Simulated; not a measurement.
Cs2WS4, one structure, two calculations

Cell: a refined structure from the COD whose atoms were relaxed with PBE, the cell held.

Space group Pnma (No. 62); a = 10.0579, b = 7.2362, c = 12.7740 Å.

```
site  Wyckoff  site symmetry       x       y       z
 Cs1       4c            .m.  0.5360  0.2500  0.1686
 Cs5       4c            .m.  0.8421  0.2500  0.8968
   W       4c            .m.  0.7522  0.2500  0.5781
 S13       4c            .m.  0.7087  0.2500  0.4092
 S17       4c            .m.  0.9690  0.2500  0.6058
 S21       8d              1  0.6631  0.0027  0.6493
```

One atom of each set is listed.

First run. Computed with an electronic-structure code: DFT, PBE, plane waves and PAW, scalar-relativistic, 420 eV cutoff, Γ-centred 3×4×3 k-points, Fermi–Dirac smearing 0.02 eV.

```csv
site,V_zz (10²¹ V/m²),η
Cs1,-4.07,0.04
Cs5,1.29,0.90
W,-1.25,0.97
S13,0.83,0.42
S17,0.80,0.13
S21,0.38,0.56
```

Second run. The same atoms and settings, except that the functional is r2SCAN and the cutoff is 500 eV.

Task: Given the first result, estimate the second.

Result: 

```tsv
site	V_zz	η	change of V_zz
Cs1	-4.36	0.04	-0.29
Cs5	-1.59	0.70	–
W	-1.28	0.79	-0.03
S13	1.16	0.35	+0.33
S17	1.17	0.04	+0.37
S21	0.72	0.46	+0.34
```

The largest change of V_zz along a kept axis is on S17, from 0.80 to 1.17. In per cent, |V_zz| changes by +7 on Cs, +3 on W, +39 to +47 on S (all sites that start above 0.5, bar those whose gradient vanishes or changes sign or whose main axis turns by over 40°). Where |V_zz| stays above 0.1 and the axes keep their order, η moves most on W, from 0.97 to 0.79. On Cs5 the largest principal value lies along another axis in the second run, so the two V_zz can't be compared directly.

Without spin–orbit coupling the gradients at and beside W can be off by some per cent, at some sites by more.
For the second run: The largest force is 0.3 eV/Å, so the atoms aren't at the calculated equilibrium and relaxing them would move these values.

Of two timed runs behind this (inputs of 28 atoms), the shorter took 3.5 min of wall time and the longer 4.8 min, on one thread of Intel Xeon 6975P-C (Granite Rapids). Launch command: `dft run input.yaml --threads 1 --pin off --max-ram 3072MiB --backend cpu --events-out ev --progress --plain --runs-dir out`. The hosts were shared, so the times are rough. The program was a development build.
